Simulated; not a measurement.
# TlF: the cost of one run

Method: DFT PBE, scalar-relativistic, plane waves, PAW.

2 further runs of the same task are left out: 1 that didn't finish, 1 set aside as unsound or not needed.

### 1 The system as given

It takes space group Fmmm (No. 69, orthorhombic). Conventional cell: a = 5.180 Å, b = 5.495 Å, c = 6.080 Å, α = 90.00°, β = 90.00°, γ = 90.00°. Tl (site symmetry mmm) has 4 F at 2.59 to 2.75 Å as nearest neighbours. Around F (site symmetry mmm) lie 4 Tl at 2.59 to 2.75 Å.

As a file:

```cif
data_structure
_symmetry_space_group_name_H-M 'Fmmm'
_symmetry_Int_Tables_number 69
_cell_length_a 5.1800
_cell_length_b 5.4950
_cell_length_c 6.0800
_cell_angle_alpha 90.000
_cell_angle_beta 90.000
_cell_angle_gamma 90.000
_cell_volume 173.06
loop_
_atom_site_label
_atom_site_type_symbol
_atom_site_symmetry_multiplicity
_atom_site_Wyckoff_symbol
_atom_site_fract_x
_atom_site_fract_y
_atom_site_fract_z
_atom_site_occupancy
Tl1 Tl 4 a 0.00000 0.00000 0.00000 1
F1 F 4 b 0.50000 0.00000 0.00000 1
```

The structure comes from the Crystallography Open Database.

### 2 A distortion of lower symmetry

Against the listed cell: strain xx, yy, zz, yz, xz, xy = +8.5, -2.8, +1.8, +0.0, +0.0, +0.0 %; atoms moved by 0.15 Å root mean square, at most 0.15 Å.

input.yaml reads:

```yaml
crystal:
  lattice:
    - [0.0, 2.6702403, 3.094112]
    - [2.8097356, 0.0, 3.094112]
    - [2.8097356, 2.6702403, 0.0]
  atoms:
    - { symbol: Tl, position: [-0.028957529, 0.028957529, 0.028957529] }
    - { symbol: F, position: [0.528957529, 0.471042471, 0.471042471] }
basis:
  ecutwfc: 420
kpoints:
  mp_grid: { grid: [8, 8, 8] }
hamiltonian:
  xc: pbe
scf:
  occupations: { method: gaussian, width: 0.02 }
output:
  forces: true
  stress: true
  eigenvalues: true
```

The run is started by

```bash
> dft run input.yaml --threads 1 --pin off --max-ram 1331MiB --backend cpu --events-out ev --progress --plain --runs-dir out
```

**Question.** How long does this run take on 1 thread of an x86-64 CPU, shared host, and how much memory does it need?

About 8.5 s, with a peak of 0.38 GiB.
